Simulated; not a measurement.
KAlH2CO5 — 41K NMR of the central transition

Cell: a computed structure from the Materials Project (it need not be an observed phase), atoms as given.

```
K Al H C O
1.0
     3.23039   -6.00064    0.00000
     3.23039    6.00064    0.00000
     0.00000    0.00000    5.72201
K Al H C O
2 2 4 2 10
Direct
  0.65334 0.34666 0.75000
  0.34666 0.65334 0.25000
  0.00000 0.00000 0.50000
  0.00000 0.00000 0.00000
  0.36412 0.19810 0.25000
  0.19810 0.36412 0.75000
  0.63588 0.80190 0.75000
  0.80190 0.63588 0.25000
  0.78776 0.21224 0.25000
  0.21224 0.78776 0.75000
  0.81870 0.78908 0.25000
  0.78908 0.81870 0.75000
  0.18130 0.21092 0.75000
  0.21092 0.18130 0.25000
  0.84156 0.15844 0.44842
  0.15844 0.84156 0.55158
  0.84156 0.15844 0.05158
  0.15844 0.84156 0.94842
  0.68109 0.31891 0.25000
  0.31891 0.68109 0.75000
```

Sites (sets of like atoms) are named by element and the number of their first atom in this list.

Level of theory: DFT, PBE, plane waves and PAW, scalar-relativistic, 420 eV cutoff, Γ-centred 4×4×4 k-points, Fermi–Dirac smearing 0.02 eV.

41K has I = 3/2 and Q = 73.40 mb (Pyykkö 2018); at 14.1 T its Larmor frequency is ν₀ = 15.4 MHz. Only the quadrupole interaction is simulated: positions count from each site's isotropic chemical shift, and shift anisotropy, dipolar and J coupling are left out.

Task: Give C_Q, η, the quadrupolar product P_Q = |C_Q|(1 + η²/3)^½, the second-order isotropic shift and the breadth of the pattern (static powder) for each K site.

Result: 

| site | first shell | C_Q (MHz) | η | P_Q (MHz) | δ_QIS (ppm) | breadth (kHz) |
| --- | --- | --- | --- | --- | --- | --- |
| K | 6 O at 2.82–2.88 Å | 3.28 | 0.09 | 3.29 | -1139 | 98.1 |

δ_QIS = −(ν_Q²/30ν₀²)[I(I+1) − 3/4](1 + η²/3) × 10⁶ ppm with ν_Q = 3|C_Q|/[2I(2I−1)]; it falls as 1/B₀² in ppm, and the breadth as 1/B₀ in kHz.

Run time: the run behind this (20 atoms in its input) needed 22 s of wall time on one thread of Intel Xeon Platinum 8375C (Ice Lake). Launch command: `dft run input.yaml --threads 1 --pin off --max-ram 2560MiB --backend cpu --events-out ev --progress --plain --runs-dir out`. The host was shared with other jobs. The program was a development build.
